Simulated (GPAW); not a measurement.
**ZrS2: relaxation of cell and atoms with PBEsol**

Crystal: ZrS2.

```
CELL_PARAMETERS angstrom
3.69138 0.00000 0.00000
-1.84569 3.19683 0.00000
0.00000 0.00000 6.04108
ATOMIC_POSITIONS crystal
Zr 0.00000 0.00000 0.00000
S 0.33333 0.66667 0.23791
S 0.66667 0.33333 0.76209
```

The cell is a database's computed one.

```json
{
  "Program": "GPAW 26.7.0",
  "Task": "relaxation of cell and atoms",
  "Functional": "PBEsol",
  "Potentials or basis": "PAW data sets generated in the run's folder for this functional",
  "Cutoff": "600 eV",
  "Basis": "pw",
  "k mesh": "6 × 6 × 3",
  "Occupations": "fermi-dirac, width 0.05 eV",
  "Spin": "no spin polarisation",
  "Target pressure": "10 GPa",
  "Maxiter": "150",
  "Optimizer": "BFGS",
  "Fmax": "0.02 eV/Å",
  "Max steps": "60",
  "Convergence": "density=1e-05 forces=0.0001"
}
```

```json
{
  "Relaxed volume": "18.48 Å³/atom",
  "Relaxed cell": "a = 3.484 Å, b = 3.484 Å, c = 5.273 Å, α = 90.00°, β = 90.00°, γ = 120.00°",
  "Space group after relaxing (to 0.05 Å)": "P-3m1 (No. 164)",
  "Energy change on relaxing (the enthalpy is what falls)": "+82.6 meV/atom",
  "Ionic steps": "11",
  "Pressure after relaxing": "10.0 GPa",
  "Band gap on the k mesh": "none (metal or under the smearing width)"
}
```

Step by step:
| step | energy change (eV) | largest force (eV/Å) | pressure (GPa) | volume (Å³) |
| --- | --- | --- | --- | --- |
| 1 | 0.0000 | 0.1817 | -2.74 | 71.29 |
| 2 | -0.0172 | 0.1553 | -0.21 | 69.39 |
| 3 | 0.1703 | 1.3885 | 10.60 | 62.81 |
| 4 | 0.1608 | 1.2818 | 10.49 | 62.24 |
| 5 | 0.2869 | 0.1391 | 10.67 | 56.10 |
| 6 | 0.2970 | 0.0669 | 9.89 | 55.73 |
| 7 | 0.3041 | 0.3099 | 9.13 | 55.26 |
| 8 | 0.2786 | 0.3937 | 8.61 | 55.27 |
| 9 | 0.2472 | 0.2158 | 8.92 | 55.51 |
| 10 | 0.2494 | 0.0411 | 9.83 | 55.42 |
| 11 | 0.2478 | 0.0004 | 9.97 | 55.44 |

Final structure:
```
Zr S
1.0
     3.48433    0.00000    0.00000
    -1.74217    3.01752    0.00000
     0.00000    0.00000    5.27341
Zr S
1 2
Direct
  0.00000 0.00000 0.00000
  0.33333 0.66667 0.28146
  0.66667 0.33333 0.71854
```

Levels at points of the mesh, in eV from the Fermi level:
| k point | band 10 | band 11 | band 12 | band 13 | band 14 | band 15 |
| --- | --- | --- | --- | --- | --- | --- |
| (0.00, 0.00, 0.00) | -0.38 | -0.38 | 0.20 | 1.15 | 1.15 | 1.54 |
| (0.50, 0.50, 0.00) | -3.01 | -2.66 | -2.14 | 0.15 | 3.35 | 3.86 |

Run time: 2.6 min on 1 thread of Arm Neoverse V1, on a shared host, peak memory 0.29 GiB.

Caveat: the real-space grid changes only in steps as the cell moves; the volume moved by over 15 % at a fixed basis, so the end points are rough; this functional lacks dispersion, which binds the layers, so the pressure and a relaxed spacing across them are unreliable.
